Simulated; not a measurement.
**ZrO2: strain energy, fitted**

ZrO2, P4_2/nmc, a = 3.601 Å, c = 5.228 Å. This isn't the usual stable structure of the compound. The program: r2SCAN, PAW, 500 eV, Γ-centred 6×6×6 mesh on 6 atoms, Gaussian smearing 0.02 eV; no spin polarisation. Series: shear of c along a, cell held, atoms relaxed; x is the strain in per cent (engineering shear). y is the free energy over the unstrained cell, V0 = 11.301 Å³/atom. Symmetry makes y even in x.

```
x (%) y (meV/atom)
  0.0          0.00
  1.5          0.21
  3.0          0.85
  4.5          1.88
  6.0             ?
  9.0          6.79
```

Problem. Fit y = c2 x² + c4 x⁴ to the other rows, turn c2 into a modulus, and predict the missing energy.

Solution. Least squares on the rows shown. y = 0.09579 x² − 0.0001477 x⁴. In eV per unit strain² c2 is 0.9579; this is the shear stiffness (E = ½ C V0 γ²): 2 × 0.9579 × 160.2 / (11.301) = 27 GPa. At x = 6.0 the fit asked for gives 3.26 meV/atom. The run gave 3.24 meV/atom, so the fit is 0.02 meV/atom too high, a small miss on the scale of the series.

Time and hardware: 12 of the runs behind this (inputs of 6 atoms) took 14 s to 4 min of wall time each (median 1.9 min), on one thread of AMD EPYC 7R43 (Zen 3) or Intel Xeon at 2.5 GHz (Skylake/Cascade Lake). The hosts were shared, and the program was a development build.
